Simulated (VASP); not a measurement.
BN:

```xyz
8
Lattice="4.8801 0.0000 0.0000 0.0000 2.5915 0.0000 0.0000 0.0000 4.2920" Properties=species:S:1:pos:R:3 pbc="T T T"
N     1.5671    1.9436    0.4570
N     3.3129    0.6479    3.8350
N     0.8729    0.6479    2.6031
N     4.0072    1.9436    1.6890
B     1.6612    0.6479    3.8933
B     0.7788    1.9436    1.7473
B     4.1013    0.6479    2.5448
B     3.2188    1.9436    0.3987
```

Measurements of this composition are mostly on another form, of space group No. 194.

* Program: VASP 6.6.1
* Task: single point
* Functional: PBE
* Potentials or basis: VASP PAW PBE potentials, release 64 (N, B)
* Cutoff: 520 eV
* k mesh: 6 × 10 × 6
* Occupations: fermi-dirac, width 0.05 eV
* Spin: no spin polarisation

On this cell: pressure 0.0 GPa; largest force 0.068 eV/Å; band gap on the k mesh 5.67 eV, indirect (least direct gap 6.26 eV).

The same run follows on a disturbed copy (atoms moved at random, drawn with an rms of 0.05 Å):

```
CELL_PARAMETERS angstrom
4.88009 0.00000 0.00000
0.00000 2.59146 0.00000
0.00000 0.00000 4.29205
ATOMIC_POSITIONS crystal
N 0.32675 0.76503 0.10403
N 0.68013 0.23817 0.89575
N 0.18433 0.26244 0.60508
N 0.83048 0.75108 0.39333
B 0.33249 0.26161 0.91296
B 0.15732 0.73057 0.41596
B 0.85065 0.27986 0.58898
B 0.66292 0.76025 0.09998
```

Q: What does the disturbed cell give?

A: The energy moves by +50.0 meV/atom; pressure 2.7 GPa; largest force 3.314 eV/Å; band gap on the k mesh 5.32 eV, indirect (least direct gap 5.78 eV).

Forces on the atoms (eV/Å):
```
N   -1.149 -0.733  1.658
N    0.644  1.692 -0.563
N   -0.162 -1.599  1.091
N   -0.534  1.289 -0.186
B    1.369  0.117 -0.528
B    1.159  2.490 -1.854
B   -1.131 -2.236  1.594
B   -0.196 -1.020 -1.212
```

Stress tensor (GPa, compression positive):
```
 2.39  0.57  2.33
 0.57  5.17 -6.71
 2.33 -6.71  0.69
```

A k mesh can miss the band edges.

Time and hardware: of two timed runs behind this (PBE single point; inputs of 8 atoms), the shorter took 84 s of wall time and the longer 2.5 min, on one MPI rank of Intel Xeon Platinum 8259CL (Skylake/Cascade Lake). Launch command: `mpirun -np 1 vasp_std > vasp.out`. The hosts were shared with other jobs, which can slow a run.
